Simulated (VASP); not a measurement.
# Si: X-ray absorption by the Bethe-Salpeter equation

Si, Fd-3m (no. 227), 2 atoms in the cell. PBE, X-ray absorption, Bethe-Salpeter equation; PAW potentials Si_GW (PBE set).

| ANTIRES | LADDER | LHARTREE | Onset on the program's own scale (eV) | Main peak above the onset (eV) |
|---|---|---|---|---|
| 0 | False | False | 102.5 | 12.2 |
| 0 | False | default | 102.5 | 12.2 |
| 0 | default | default | 101.6 | 12.5 |
| 2 | default | default | 101.6 | 12.5 |

Limits: The mesh equals 4 x 4 x 4 on the small cell, too coarse for the fine shape.

## Input of the first row

INCAR.step1:
```
GGA = PE
PREC = Normal
ENCUT = 250
EDIFF = 1E-8
ISMEAR = 0
SIGMA = 0.01
LASPH = True
LCHARG = False
LWAVE = True
ALGO = Normal
```

INCAR.step2, as INCAR.step1 but for:
```
- ALGO = Normal
+ ALGO = Exact
+ NELM = 1
+ NBANDS = 64
+ LOPTICS = True
+ ISTART = 1
```

INCAR.step3:
```
GGA = PE
PREC = Normal
ENCUT = 250
EDIFF = 1E-8
ISMEAR = 0
SIGMA = 0.01
LASPH = True
LCHARG = False
LWAVE = True
ALGO = EVGW0
NELMGW = 1
NBANDS = 64
ENCUTGW = 150
NOMEGA = 96
OMEGAMAX = 30
PRECFOCK = Fast
ISTART = 1
NBANDSGW = 24
KPAR = 4
```

INCAR.step4:
```
GGA = PE
PREC = Normal
ENCUT = 250
EDIFF = 1E-8
ISMEAR = 0
SIGMA = 0.01
LASPH = True
LCHARG = False
LWAVE = False
ALGO = BSE
NBANDS = 64
ENCUTGW = 150
NBANDSO = 0
NBANDSV = 12
ICORELEVEL = 2
CLNT = 1
CLN = 2
CLL = 1
CH_AMPLIFICATION = 1000.0
PRECFOCK = Fast
ISTART = 1
ANTIRES = 0
CSHIFT = 0.3
LADDER = False
LHARTREE = False
```

KPOINTS:
```
k-points
0
Gamma
  4 4 4
```

POSCAR:
```
Si
1.0
    0.0000000000      2.7218511865      2.7218511865
    2.7218511865      0.0000000000      2.7218511865
    2.7218511865      2.7218511865      0.0000000000
Si Si
1 1
Direct
    0.5000000000      0.5000000000      0.5000000000
    0.7500000000      0.7500000000      0.7500000000
```

Commands (each step's output is kept before the next begins):
```
cat potpaw_PBE.64/Si_GW/POTCAR potpaw_PBE.64/Si_GW/POTCAR > POTCAR
cp INCAR.step1 INCAR
mpirun -np 4 vasp_std > vasp.out
cp INCAR.step2 INCAR
mpirun -np 4 vasp_std > vasp.out
cp INCAR.step3 INCAR
mpirun -np 4 vasp_std > vasp.out
cp INCAR.step4 INCAR
mpirun -np 4 vasp_std > vasp.out
```

Changes of the last row against the first:
```
(step 4)
- ANTIRES = 0
- LADDER = False
- LHARTREE = False
+ ANTIRES = 2
```

VASP 6.6.1 took 26 s on 4 cores (Intel Xeon Platinum 8559C (Emerald Rapids)), a shared host.
